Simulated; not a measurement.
**Mo2N under changes of volume**

One of the cells (11.990 Å³/atom); the others are scaled copies at fixed shape and fractional positions:

```xyz
3
Lattice="1.4408 0.8318 5.0021 -1.4408 0.8318 5.0021 0.0000 -1.6637 5.0021" Properties=species:S:1:pos:R:3 pbc="T T T"
Mo    0.0000    0.0000   11.3614
Mo    0.0000    0.0000    3.6449
N     0.0000    0.0000    0.0000
```

The cell comes from a database or a generator and needn't be the stable form of this composition.

* Program: an electronic-structure code
* Functional: PBEsol
* Potentials or basis: all-electron LAPW, scalar-relativistic
* Cutoff: 336 eV (chosen from the basis error)
* Basis error allowed: 0.001 eV/atom
* k mesh: 11 × 11 × 11
* Occupations: fermi-dirac, width 0.05 eV
* Spin: no spin polarisation

| volume (Å³/atom) | energy over the lowest point (meV/atom) | pressure (GPa) | largest force (eV/Å) |
| --- | --- | --- | --- |
| 11.271 | 20.49 | 14.8 | 0.045 |
| 11.510 | 4.51 | 6.7 | 0.074 |
| 11.750 | 0.00 | -0.5 | 0.182 |
| 11.990 | ? | ? | ? |
| 12.230 | 20.75 | -12.8 | 0.368 |
| 12.470 | 43.96 | -18.0 | 0.449 |
| 12.709 | 74.54 | -22.7 | 0.522 |

Question: What does the run at 11.990 Å³/atom give?

Answer: Energy over the lowest point 5.77 meV/atom; pressure -7.0 GPa; largest force 0.280 eV/Å.

Worked out: A Birch-Murnaghan fit of order 3 (a polynomial in V^(-2/3)) to the other rows has its minimum at 11.73 Å³/atom with B0 = V·E''(V) = 339 GPa and B' = 4.4 at fixed shape and positions, which overstates the stiffness. It gives 5.74 meV/atom at 11.990 Å³/atom, against the run's 5.77, and -dE/dV = -7.0 GPa, against -7.0.

Energies are extrapolated to zero smearing.

Cost: 7 timed runs behind this (PBEsol single point; inputs of 3 atoms) took 38 to 39 s of wall time each (median 39 s), on 2 threads of Arm Neoverse V2. Launch command: `dft run input.yaml --threads 2 --pin off --max-ram 8192MiB --backend cpu --events-out ev --progress --plain --runs-dir out`. The hosts were shared, and the program was a development build.
